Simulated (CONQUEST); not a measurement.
NbRu3:

```
CELL_PARAMETERS angstrom
3.88511 0.00000 0.00000
0.00000 3.88511 0.00000
0.00000 0.00000 3.88511
ATOMIC_POSITIONS crystal
Ru 0.50000 0.00000 0.50000
Ru 0.00000 0.50000 0.50000
Ru 0.50000 0.50000 0.00000
Nb 0.00000 0.00000 0.00000
```

The cell comes from a database or a generator and needn't be the stable form of this composition.

- Program: CONQUEST 1.3
- Task: single point
- Functional: PBEsol
- Potentials or basis: PseudoDojo NC PBEsol, DZP, grid cutoff 120 Ha
- k mesh: 7 × 7 × 7
- Occupations: fermi-dirac, width 0.05 eV
- Spin: no spin polarisation

On this cell: pressure -3.7 GPa; largest force zero by symmetry; band gap on the k mesh none (metal or under the smearing width).

The same run follows on a disturbed copy (atoms moved at random, drawn with an rms of 0.05 Å):

```
Ru Nb
1.0
     3.88511    0.00000    0.00000
     0.00000    3.88511    0.00000
     0.00000    0.00000    3.88511
Ru Nb
3 1
Direct
  0.49832 0.99923 0.50200
  0.98944 0.50750 0.49474
  0.48951 0.49749 0.00591
  0.99696 0.97752 0.99869
```

Problem. What changes?

Solution. The energy (extrapolated to zero smearing) moves by +16.0 meV/atom; pressure -3.3 GPa; largest force 0.920 eV/Å; band gap on the k mesh none (metal or under the smearing width).

Forces on the atoms (eV/Å):
```
Ru  -0.220  0.181 -0.027
Ru   0.143 -0.782  0.322
Ru   0.185 -0.327 -0.254
Nb  -0.091  0.915 -0.028
```

Stress tensor (GPa, compression positive):
```
-3.28 -0.38  0.02
-0.38 -3.33 -0.25
 0.02 -0.25 -3.24
```

Caveats: the basis of atomic orbitals isn't converged, which shifts pressures, moduli and gaps.

Of two timed runs behind this (PBEsol single point), the shorter took 3.4 min of wall time and the longer 4.8 min, on one thread of Intel Xeon Platinum 8488C (Sapphire Rapids). Launch command: `OMP_NUM_THREADS=1 Conquest`. The hosts were shared with other jobs, which can slow a run.
